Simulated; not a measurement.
Level of theory: DFT, r²SCAN, scalar-relativistic, collinear spin; plane waves to 500 eV with PAW datasets, 6×6×4 k-mesh, Gaussian smearing of 0.05 eV. The datasets are the program's generated set soft_2.

The calculation on X2AlGe2, where X is one element, gave:

- Space group: C2/c (No. 15)
- Conventional cell: a = 10.228 Å, b = 5.664 Å, c = 7.753 Å, α = 90.00°, β = 105.08°, γ = 90.00°
- Volume: 21.68 Å³/atom
- Band gap: zero (metallic)
- Density of states at the Fermi level: 0.24 states/(eV·atom)
- Magnetic state: ferromagnetic
- Site spin moments: X 7.19; Ge -0.07 μB
- Spin moment of the cell: 29.56 μB
- f electrons (orthogonalised atomic orbitals): X 7.05
- Formation energy from the elements (0 K, uncorrected): -0.79 eV/atom

Sites: X on 8f, Al on 4e, Ge on 8f.

Problem. Which element is X?
A. Dy
B. Gd
C. Eu
D. Tb

Solution. B. X is Gd, so the compound is Gd2AlGe2.

The chain of runs began from a cell as deposited in COD, expanded in volume.

Without a U the 4f levels of Gd lie too near the Fermi level, so their share of the states there, and what hangs on it, is overstated. Spin–orbit coupling, which matters for such heavy elements, is left out. The run wasn't fully tested for a lower electronic state. Site moments are of spin, integrated over atomic spheres.

Timing: the run behind this (10 atoms in its input, 2 SCF iterations) took 4.3 min (wall time) on 4 threads of AMD EPYC 7R43 (Zen 3), with a peak memory of 4.6 GiB. Command: `dft run input.yaml --threads 4 --pin off --max-ram 8192MiB --backend cpu --events-out ev --progress --plain --runs-dir out`. The host was shared with other jobs. The program was a development build.
